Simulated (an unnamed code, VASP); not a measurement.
Given: the input of a run of VASP 6.6.1 on SiRu.

INCAR

```
  PREC = Accurate
  ENCUT = 520
  EDIFF = 1E-7
  ISMEAR = -1
  SIGMA = 0.05
  LREAL = False
  LASPH = True
  NELM = 60
  ALGO = Normal
  ISIF = 2
  LWAVE = False
  LCHARG = False
  GGA = PE
  NBANDS = 16
```

File KPOINTS:

```
Automatic mesh
0
Gamma
  9 9 9
```

Contents of POSCAR:

```
SiRu
1.0
    2.9161240700      0.0000000000      0.0000000000
    0.0000000000      2.9161240700      0.0000000000
    0.0000000000      0.0000000000      2.9161240700
Ru Si
1 1
Direct
   -0.0067620000     -0.0127270000     -0.0075110000
    0.4961870000      0.5127190000      0.5097410000
```

Potentials or basis: VASP PAW PBE potentials, release 64 (Ru_pv, Si).

Launch:

```console
$ cat potpaw_PBE.64/Ru_pv/POTCAR potpaw_PBE.64/Si/POTCAR > POTCAR
$ mpirun -np 1 vasp_std > vasp.out
```

Q: Translate it to the unnamed code. Potentials there: unnamed-code PAW.

A: As run (the cutoff follows the program's own potentials):

File input.yaml:

```yaml
crystal:
  lattice:
    - [2.91612407, 0.0, 0.0]
    - [0.0, 2.91612407, 0.0]
    - [0.0, 0.0, 2.91612407]
  atoms:
    - { symbol: Ru, position: [-0.006762, -0.012727, -0.007511] }
    - { symbol: Si, position: [0.496187, 0.512719, 0.509741] }
hamiltonian:
  xc: pbe
  pseudopotentials: { kind: paw }
kpoints:
  mp_grid: { grid: [9, 9, 9] }
scf:
  occupations: { method: fermi_dirac, width: 0.05 }
output:
  forces: true
  stress: true
  eigenvalues: true
```

Potentials or basis: unnamed-code PAW.

Run with:

```bash
$ dft run input.yaml --threads 1 --pin off --max-ram 3584MiB --backend cpu --events-out ev --progress --plain --runs-dir out
```

Both were run:

|  | VASP | unnamed code | unnamed code less VASP |
| --- | --- | --- | --- |
| gap on the k mesh at the Fermi level (eV) | none | none | - |
| pressure (GPa) | 6.5 | 6.5 | -0.01 |
| largest component of the traceless stress (GPa) | 1.00 | 0.99 | -0.011 |
| rms of the force components (eV/Å) | 0.269 | 0.265 | -0.0046 |

Atom by atom the forces differ by 0.005 eV/Å (rms over components). A gap of «none» marks a metal or a gap that the smearing closes. The two sets of potentials don't hold the same shells in valence.

Cost of the runs:

- unnamed code: 6.4 s of wall time on 1 thread of an Intel Xeon at 2.3 GHz, started by `dft run input.yaml --threads 1 --pin off --max-ram 3584MiB --backend cpu --events-out ev --progress --plain --runs-dir out`.

Each time is that of a single run on a host shared with other jobs, which can slow it. A time includes anything else that the run computed. The unnamed code was a development build.
